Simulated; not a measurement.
Au:

```
CELL_PARAMETERS angstrom
0.00000 2.03500 2.03500
2.03500 0.00000 2.03500
2.03500 2.03500 0.00000
ATOMIC_POSITIONS crystal
Au 0.00000 0.00000 0.00000
```

* Program: an electronic-structure code
* Task: relaxation of cell and atoms
* Functional: BLYP
* Potentials or basis: built-in PAW
* Cutoff: 420 eV (not typed: the program's choice for these potentials)
* k mesh: 11 × 11 × 11
* Occupations: fermi-dirac, width 0.05 eV
* Spin: no spin polarisation

At the start: volume 16.85 Å³/atom.

Question: How do energy, volume and symmetry change on relaxing?

Answer: It ends after 5 steps and the volume is 19.41 Å³/atom (+15.2 %); space group Fm-3m (No. 225, to 0.05 Å).

Step by step:
| step | energy change (eV) | largest force (eV/Å) | volume (Å³) |
| --- | --- | --- | --- |
| 1 | 0.0000 | 0.0000 | 16.85 |
| 2 | -0.1513 | 0.0000 | 19.44 |
| 3 | -0.1514 | 0.0000 | 19.42 |
| 4 | -0.1514 | 0.0000 | 19.41 |
| 5 | -0.1522 | 0.0000 | 19.41 |

Final structure:
```
Au
1.0
     0.00000    2.13302    2.13302
     2.13302    0.00000    2.13302
     2.13302    2.13302    0.00000
Au
1
Cartesian
  0.0000 0.0000 0.0000
```

Caveat: the volume moved by over 15 %; the plane-wave basis is chosen anew once the cell has moved, so the energies of steps on either side of that aren't comparable; the volume moved by +15 % from the deposited cell, more than functionals usually miss; the PAW data sets come from PBE, with cores solved anew for the run's functional, which leaves a small shift of forces and pressure.

The BLYP cell relaxation behind this needed 2.2 s of wall time on 2 threads of Arm Neoverse V1, with a peak memory of 0.28 GiB. The command was `dft run input.yaml --threads 2 --pin off --max-ram 5632MiB --backend cpu --events-out ev --progress --plain --runs-dir out`. The host was shared with other jobs. The program was a development build.
